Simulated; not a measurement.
# HfS: the cost of one run

Program: an electronic-structure code. Level of theory: DFT PBE, scalar-relativistic, plane waves, PAW. These are calculated values, not measurements.

## 1. The structure to begin with

It takes space group P-6m2 (No. 187, hexagonal). The conventional cell has a = 3.385 Å, b = 3.385 Å, c = 3.429 Å, α = 90.00°, β = 90.00°, γ = 120.00°. Around Hf (site symmetry -6m2) lie 6 S at 2.60 Å. S (site symmetry -6m2) has 6 Hf at 2.60 Å as nearest neighbours.

As a file:

```
Hf S
1.0
     3.38520    0.00000    0.00000
    -1.69260    2.93167    0.00000
     0.00000    0.00000    3.42924
Hf S
1 1
Direct
  0.00000 0.00000 0.00000
  0.66667 0.33333 0.50000
```

The structure comes from the Materials Project (structure only).

## 2. Quick check of gap, pressure and forces

The input, input.yaml:

```yaml
crystal:
  lattice:
    - [3.3851959966, 0.0, 0.0]
    - [-1.6925979983, 2.9316657298, 0.0]
    - [0.0, 0.0, 3.42923596]
  atoms:
    - { symbol: Hf, position: [0.0, 0.0, 0.0] }
    - { symbol: S, position: [0.66666667, 0.33333333, 0.5] }
basis:
  ecutwfc: 250.0
kpoints:
  mp_grid: { grid: [6, 6, 6] }
hamiltonian:
  xc: pbe
scf:
  occupations: { method: gaussian, width: 0.1 }
output:
  forces: true
  stress: true
  eigenvalues: true
```

On the command line:

```bash
dft run input.yaml --threads 1 --pin off --max-ram 2560MiB --backend cpu --events-out ev --progress --plain --runs-dir out
```

What time and memory should one allow on 1 thread of AMD EPYC (Zen 3), shared host?

About 2.5 s, with a peak of 0.3 GiB.
